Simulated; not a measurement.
# TiRh under changes of volume

One of the cells (15.116 Å³/atom); the others are scaled copies at fixed shape and fractional positions:

```
Rh Ti
1.0
     3.11520    0.00000    0.00000
     0.00000    3.11520    0.00000
     0.00000    0.00000    3.11520
Rh Ti
1 1
Cartesian
  0.0000 0.0000 0.0000
  1.5576 1.5576 1.5576
```

The cell comes from a database or a generator and needn't be the stable form of this composition.

* Program: an electronic-structure code
* Functional: LDA
* Potentials or basis: all-electron LAPW, scalar-relativistic
* Cutoff: 262 eV (chosen from the basis error)
* Basis error allowed: 0.001 eV/atom
* k mesh: 9 × 9 × 9
* Occupations: fermi-dirac, width 0.05 eV
* Spin: no spin polarisation

```csv
volume (Å³/atom),energy over the lowest point (meV/atom),pressure (GPa)
14.209,0.00,-1.4
14.511,6.87,-5.8
14.813,21.49,-9.6
15.116,43.02,-13.1
15.418,70.68,-16.1
15.720,103.81,-18.8
16.023,?,?
```

What does the run at 16.023 Å³/atom give?

Energy over the lowest point 141.78 meV/atom; pressure -21.3 GPa.

Worked out: A Birch-Murnaghan fit of order 3 (a polynomial in V^(-2/3)) to the other rows has its minimum at 14.12 Å³/atom, just outside them, with B0 = V·E''(V) = 222 GPa and B' = 4.3. It gives 141.98 meV/atom at 16.023 Å³/atom, against the run's 141.78, and -dE/dV = -21.4 GPa, against -21.3.

Energies are extrapolated to zero smearing.

Cost: 7 timed runs behind this (LDA single point; inputs of 2 atoms) took 6.1 to 8 s of wall time each (median 6.6 s), on one thread of AMD EPYC 7R43 (Zen 3). Launch command: `dft run input.yaml --threads 1 --pin off --max-ram 3072MiB --backend cpu --events-out ev --progress --plain --runs-dir out`. The hosts were shared with other jobs. The program was a development build.
